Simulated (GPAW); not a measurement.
Input of a GPAW 26.7.0 run:

File run.py:

```python
from ase.dft.bandgap import bandgap
from ase.io import read, write
from ase.units import GPa
from gpaw import GPAW, PW

atoms = read('POSCAR')

calc = GPAW(mode=PW(800),
            xc='PBE',
            kpts={'size': (11, 11, 5), 'gamma': True},
            occupations={'name': 'fermi-dirac', 'width': 0.05},
            nbands=45,
            convergence={'density': 1e-05, 'energy': 1e-05},
            maxiter=50,
            txt='gpaw.txt')
atoms.calc = calc
energy = atoms.get_potential_energy()
forces = atoms.get_forces()
stress = atoms.get_stress()
calc.write('gs.gpw')
write('result.traj', atoms)
print(f'Energy: {energy:.6f} eV')
print('Forces (eV/A):')
print(forces.round(4))
print('Stress (GPa):', (stress / GPa).round(3))
print('Fermi level:', round(calc.get_fermi_level(), 4), 'eV')
print(f'Gap: {bandgap(calc)[0]:.4f} eV, direct: {bandgap(calc, direct=True)[0]:.4f} eV')
```

Contents of POSCAR:

```
BiBrO
1.0
    3.9160000000      0.0000000000      0.0000000000
    0.0000000000      3.9160000000      0.0000000000
    0.0000000000      0.0000000000      8.0770000000
Bi Br O
2 2 2
Direct
    0.5000000000      0.0000000000      0.8460000000
    0.0000000000      0.5000000000      0.1540000000
    0.5000000000      0.0000000000      0.3470000000
    0.0000000000      0.5000000000      0.6530000000
    0.5000000000      0.5000000000      0.0000000000
    0.0000000000      0.0000000000      0.0000000000
```

Potentials or basis: GPAW PAW data sets (gpaw-data 1.2.1), pw.

Command:

```sh
$ OMP_NUM_THREADS=1 python run.py
```

(1) What does it give for the band gap on the k mesh?

(2) Predict the pressure.

(3) Predict the largest force.

Answers

(1) 2.16 eV, indirect (least direct gap 2.40 eV).

(2) 3.7 GPa.

(3) 0.383 eV/Å.

Caveat: spin-orbit coupling is left out, which as a rule narrows the gap of such compounds by several tenths of an eV; an odd mesh through Γ misses points on the zone boundary, where band edges often lie.

Time and hardware: the PBE single point behind this (6 atoms in its input) needed 4.8 min (wall time) on one thread of Intel Xeon at 2.8 GHz (Skylake/Cascade Lake). The host was shared with other jobs, which can slow a run.
